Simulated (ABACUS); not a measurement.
## CaSi2 under changes of volume

One of the cells (22.449 Å³/atom); the others are scaled copies at fixed shape and fractional positions:

```
Ca Si
1.0
     1.91913    1.10801    5.27851
    -1.91913    1.10801    5.27851
     0.00000   -2.21602    5.27851
Ca Si
1 2
Cartesian
  0.0000 0.0000 0.0000
  0.0000 0.0000 3.1171
  0.0000 0.0000 12.7185
```

The cell is a database's computed one.

```yaml
Program: ABACUS 3.10.1
Functional: PBE
Potentials_or_basis: PseudoDojo NC SR 0.4.1 PBE standard
Cutoff: 925 eV
Density_cutoff: 3701 eV
Basis: plane waves
k_mesh: 8 × 8 × 8
Occupations: fermi-dirac, width 0.05 eV
Spin: no spin polarisation
```

```csv
volume (Å³/atom),energy over the lowest point (meV/atom),pressure (GPa),largest force (eV/Å)
21.102,?,?,?
21.551,9.51,3.2,0.229
22.000,2.71,1.7,0.163
22.449,0.00,0.3,0.102
22.898,0.98,-1.0,0.047
23.347,5.29,-2.1,0.003
23.796,12.60,-3.1,0.049
```

Task: What does the run at 21.102 Å³/atom give?

Result: Energy over the lowest point 20.85 meV/atom; pressure 4.9 GPa; largest force 0.302 eV/Å.

Worked out: A Birch-Murnaghan fit of order 3 (a polynomial in V^(-2/3)) to the other rows has its minimum at 22.55 Å³/atom with B0 = V·E''(V) = 65 GPa and B' = 4.2 at fixed shape and positions, which overstates the stiffness. It gives 20.85 meV/atom at 21.102 Å³/atom, against the run's 20.85, and -dE/dV = 4.9 GPa, against 4.9.

Energies are extrapolated to zero smearing.

Time and hardware: 7 timed runs behind this (PBE equation of state; inputs of 3 atoms) took 18 to 20 s of wall time each (median 19 s), on 4 MPI ranks of AMD EPYC 9R45 (Zen 5). Launch command: `OMP_NUM_THREADS=1 mpirun -np 4 abacus > log`. The hosts were shared, so the times are rough.
